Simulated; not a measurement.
Runs of the program on BaFeO3. Symmetry: Pm-3m, No. 221, cubic system. Conventional cell: a = 4.020 Å, b = 4.020 Å, c = 4.020 Å, α = 90.00°, β = 90.00°, γ = 90.00°. Around Ba (site symmetry m-3m) lie 12 O at 2.84 Å. Fe (site symmetry m-3m) has 6 O at 2.01 Å as nearest neighbours. Around O (site symmetry 4/mmm) lie 2 Fe at 2.01 Å.

```csv
task,level,cutoff (eV),basis error allowed,pressure (GPa),moment (μB)
single point,PBEsol,406,0.001 eV/atom,-12.3,3.86
band structure,LDA,375,0.002 eV/atom,-17.2,(a)
band structure,PBEsol,375,0.002 eV/atom,-12.3,3.86
band structure,r2SCAN,375,0.002 eV/atom,-8.6,4.00
```

Alike in all rows: potentials or basis all-electron LAPW, scalar-relativistic; spin collinear, ferromagnetic start; cell as given; k mesh 7 × 7 × 7; smearing fermi-dirac 0.05 eV.

**Question.** Estimate the missing entries.

**Answer.** (a) 3.83.

Caveats: a cell with one magnetic atom can't hold antiferromagnetic order, which such compounds often take.

Not every run made on this cell is shown here.

Wall-clock times with 5 atoms in the input: LDA band structure, 18 s; PBEsol band structure, 18 s; PBEsol single point, 23 s; r2SCAN band structure, 27 s. They ran on 4 threads of AMD EPYC 7R43 (Zen 3) or Arm Neoverse V1. This isn't a like-for-like benchmark. The hosts were shared, and the program was a development build.
